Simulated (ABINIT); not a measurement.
## CaF2 in ABINIT: the effect of functional

CaF2:

```xyz
3
Lattice="3.7496 0.0000 0.0000 0.0000 3.7496 0.0000 0.0000 0.0000 3.0229" Properties=species:S:1:pos:R:3 pbc="T T T"
Ca    0.0000    0.0000    1.5114
F     1.8748    0.0000    0.0000
F     0.0000    1.8748    0.0000
```

The cell comes from a database or a generator and needn't be the stable form of this composition.

Alike in all runs:

```yaml
Program: ABINIT 10.8.3 (patched build)
Task: band structure
k_mesh: 7 × 7 × 9
Occupations: fermi-dirac, width 0.05 eV
Spin: no spin polarisation
```

Problem. One run gave: gap on the mesh 5.87 eV; pressure -4.2 GPa. Which functional did it use?
A. LDA
B. r2SCAN
C. PBEsol

Solution. B.

```tsv
functional	potentials or basis	cutoff	gap on the mesh (eV)	pressure (GPa)
LDA	JTH PAW LDA v2.0	626 eV	4.96	-8.3
PBEsol	JTH PAW PBE v2.0	626 eV	5.10	-4.0
r2SCAN	JTH PAW PBE v2.0	762 eV	5.87	-4.2
```

Caveats: the PAW data sets were made with another functional, which shifts forces and pressure a little (some runs).

A k mesh can miss the band edges.

Wall times with 3 atoms in the input: LDA band structure, 40 s; PBEsol band structure, 50 s; r2SCAN band structure, 3.2 min. They ran on one thread of Intel Xeon Platinum 8488C (Sapphire Rapids). The times give a sense of scale, and aren't a controlled comparison. The hosts were shared, so the times are rough.
